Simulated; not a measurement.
Here is an unrelaxed guess for ScAl2.

```xyz
6
Lattice="3.3422 0.0000 0.0000 0.0000 5.2773 0.0000 0.0000 0.0000 6.7671" Properties=species:S:1:pos:R:3 pbc="T T T"
Sc    1.6711    2.6386    3.3835
Sc    0.0000    0.0000    0.0000
Al    0.8355    1.3193    1.6918
Al    0.8355    3.9579    5.0753
Al    2.5066    1.3193    5.0753
Al    2.5066    3.9579    1.6918
```

Theory: DFT PBE, scalar-relativistic, plane waves, PAW. Settings: cutoff 420 eV, Γ-centred mesh 6×4×4 on the computed 6-atom cell, Gaussian smearing of 0.10 eV; no spin polarisation.

The zero of energy is the elements' standard structures at the same level; no fitted shifts are applied.

Problem. How far from equilibrium is it?

Solution. The pressure is 24.6 GPa (the mean over three directions, positive in compression), the largest force is 0.00 eV/Å (symmetry fixes the atoms), and the energy is +1.65 eV/atom against the elements. The shortest distance is 2.30 Å.

Problem. How much does it gain on relaxing, and where does it end?

Solution. Relaxing gains about 1.4 eV/atom (the start's value is from the coarse mesh, so the gain is rough) in 31 ionic steps and ends at +0.25 eV/atom on the finer mesh. The symmetry stays Pnnn (No. 48). The volume per atom grows by 14.5 %, from 19.9 to 22.8 Å³. The shortest distance goes from 2.30 Å (Sc–Al) to 2.63 Å (Al–Al). Conventional cell: a = 3.159 Å, b = 4.218 Å, c = 10.257 Å. Sc is surrounded by 4 Al at 2.88 Å and 2 Sc at 3.16 Å; around Al lie 4 Al at 2.63 Å, 2 Sc at 2.88 Å and 2 Al at 3.16 Å.

The last run used collinear spin, a 12×10×4 mesh (in the run's order of axes) for its 6-atom cell and Gaussian smearing of 0.10 eV. The magnetic state reached may not be the lowest. The relaxation can't lower the symmetry of the start. A structure relaxed within its symmetry needn't be a true minimum. Another cell of ScAl2 relaxed alike but without spin, in Fd-3m (a Materials Project cell), lies 0.74 eV/atom lower, so this cell isn't the stable form at this level.

Wall-clock times with 6 atoms in the input, where recorded: PBE single point (2 runs), 2.8 to 7.6 s each; PBE cell relaxation (4 runs), 14 s to 2.7 min each. They ran on one thread of Intel Xeon 6975P-C (Granite Rapids). Launch command: `dft run input.yaml --threads 1 --pin off --max-ram 2560MiB --backend cpu --events-out ev --progress --plain --runs-dir out`. Each time covers all that its run computed. The hosts were shared, and the program was a development build.
